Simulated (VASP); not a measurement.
The system is Ti3AlC2.

```
Ti Al C
1.0
     3.07200    0.00000    0.00000
    -1.53600    2.66043    0.00000
     0.00000    0.00000   18.73000
Ti Al C
6 2 4
Direct
  0.00000 0.00000 0.00000
  0.00000 0.00000 0.50000
  0.33333 0.66667 0.12900
  0.66667 0.33333 0.62900
  0.33333 0.66667 0.37100
  0.66667 0.33333 0.87100
  0.00000 0.00000 0.25000
  0.00000 0.00000 0.75000
  0.33333 0.66667 0.57010
  0.66667 0.33333 0.07010
  0.33333 0.66667 0.92990
  0.66667 0.33333 0.42990
```

- Program: VASP 6.6.1
- Task: relaxation of cell and atoms
- Functional: LDA
- Potentials or basis: VASP PAW LDA potentials, release 64 (Ti_sv, Al, C)
- Cutoff: 600 eV
- k mesh: 15 × 15 × 2
- Occupations: methfessel-paxton, width 0.1 eV
- Spin: no spin polarisation

At the start: pressure -10.2 GPa; volume 12.76 Å³/atom.

Problem. How do energy, volume and symmetry change on relaxing?

Solution. Over 13 steps the energy falls by 26.2 meV/atom and the volume is 12.15 Å³/atom (-4.8 %); space group P6_3/mmc (No. 194, to 0.05 Å).

The path:
```csv
step,energy change (eV),largest force (eV/Å),pressure (GPa),volume (Å³)
1,0.0000,0.9385,-10.25,153.08
2,0.2664,1.2917,17.80,135.70
3,-0.3047,0.1789,-0.02,145.40
4,-0.3049,0.1852,0.20,145.25
5,-0.3048,0.1916,0.43,145.10
6,-0.3117,0.0613,0.35,145.27
7,-0.3121,0.0522,0.33,145.33
8,-0.3136,0.0602,-0.31,145.85
9,-0.3137,0.0609,-0.34,145.89
10,-0.3145,0.0204,0.02,145.74
11,-0.3145,0.0179,0.00,145.76
12,-0.3145,0.0176,-0.01,145.76
13,-0.3145,0.0046,0.02,145.75
```

Final structure:
```xyz
12
Lattice="3.0299 0.0000 0.0000 -1.5149 2.6239 0.0000 0.0000 0.0000 18.3324" Properties=species:S:1:pos:R:3 pbc="T T T"
Ti    0.0000    0.0000    0.0000
Ti    0.0000    0.0000    9.1662
Ti    0.0000    1.7493    2.3324
Ti    1.5149    0.8746   11.4986
Ti    0.0000    1.7493    6.8337
Ti    1.5149    0.8746   15.9999
Al    3.0299    0.0000    4.5831
Al    0.0000    0.0000   13.7493
C     0.0000    1.7493   10.4379
C     1.5149    0.8746    1.2717
C     0.0000    1.7493   17.0607
C     1.5149    0.8746    7.8945
```

Cost: the LDA cell relaxation behind this (12 atoms in its input) needed 54 min (wall time) on 4 MPI ranks of Intel Xeon Platinum 8259CL (Skylake/Cascade Lake). The command was `mpirun -np 4 vasp_std > vasp.out`. The host was shared with other jobs, which can slow a run.
